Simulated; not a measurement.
# Strain and the gap of SnS (Cmcm)

A 4-atom cell of SnS started from a crystallographic database, relaxed with r2SCAN+rVV10 in a plane-wave code. Space group Cmcm (No. 63), orthorhombic; conventional cell a = 4.061 Å, b = 11.579 Å, c = 4.065 Å, 23.89 Å³ an atom. Around Sn lie 5 S at 2.57–2.89 Å; around S lie 5 Sn at 2.57–2.89 Å.

The axes x, y and z are those of this cell:
```yaml
crystal:
  lattice:
    - [2.03032, -5.78955, 0.00000]
    - [2.03032, 5.78955, 0.00000]
    - [0.00000, 0.00000, 4.06471]
  atoms:
    - { symbol: Sn, position: [0.87475, 0.12525, 0.25000] }
    - { symbol: Sn, position: [0.12525, 0.87475, 0.75000] }
    - { symbol: S, position: [0.65244, 0.34756, 0.25000] }
    - { symbol: S, position: [0.34756, 0.65244, 0.75000] }
```

Unstrained: The r2SCAN gap is indirect, 0.330 eV (k = (0.292, 0.293, 0) to Y), below the direct gap of 0.979 eV at k = (-1/2, -1/2, 1/3). HSE06 gives an indirect gap of 0.568 eV, from k = (0.292, 0.293, 0) to Y; the least direct gap is 1.125 eV at k = (-1/2, -1/2, 1/3). Meshes: r2SCAN 6×6×6, HSE06 4×4×4. Strains are changes of length per length, and xy shears are angles. After each strain the atoms were relaxed again with r2SCAN+rVV10 within the symmetry that the strain leaves, so tilts or polar shifts that break it weren't tested; points keep the names that they have in the unstrained zone. Calculated for a static, non-magnetic cell.

Changes of the least gap in eV (an overlap counts as a negative gap):
```tsv
strain	volume change (%)	space group	r2SCAN	HSE06
xy shear, engineering strain (angle) +4.86 %	-0.1	P2_1/m	-0.071	-0.079
uniaxial -5.75 % along y	-5.8	Cmcm	+0.176	+0.172
epitaxial +5.75 % in the xy plane, free normal strain -2.88 %	+8.6	Cmcm	+0.040	+0.056
uniaxial -5.64 % along x	-5.6	Cmcm	-0.274	-0.315
```

Xy shear, engineering strain (angle) +4.86 %. HSE06: the gap goes from 0.568 to 0.489 eV (-0.079 eV); the edges go from (0.292, 0.293, 0) → Y to (0.350, 0.233, 0) → Y.

Uniaxial -5.75 % along y, other directions held. HSE06: the gap goes from 0.568 to 0.740 eV (+0.172 eV); the edges go from (0.292, 0.293, 0) → Y to (0.296, 0.297, 0) → Y.

Epitaxial +5.75 % in the xy plane, free normal strain -2.88 %. HSE06: the gap goes from 0.568 to 0.624 eV (+0.056 eV).

Uniaxial -5.64 % along x, other directions held. HSE06: the gap goes from 0.568 to 0.253 eV (-0.315 eV); the edges go from (0.292, 0.293, 0) → Y to C₀ → Y.

No spin-orbit coupling is included; it can move band edges with weight on the heavy atoms by tenths of an eV.

Where an edge lies off the special points, it is a point of the mesh or the k point where a search put PBE's edge or least direct gap, reused for the other functionals, whose own edges may lie a little apart.

Coordinates of k points refer to the reciprocal vectors of the primitive cell of the runs.

The meshes of the hybrids are coarse, so their gaps aren't converged to the digits shown.

Wall time of the runs with 4 atoms in the input: r2SCAN single point (5 runs), 3 to 5.7 s each; HSE06 single point (5 runs), 37 to 54 s each. They ran on 4 threads of Intel Xeon 6975P-C (Granite Rapids). Launch command: `dft run input.yaml --threads 4 --pin off --max-ram 4608MiB --backend cpu --events-out ev --progress --plain --runs-dir out`. This isn't a like-for-like benchmark. The hosts were shared, and the program was a development build.
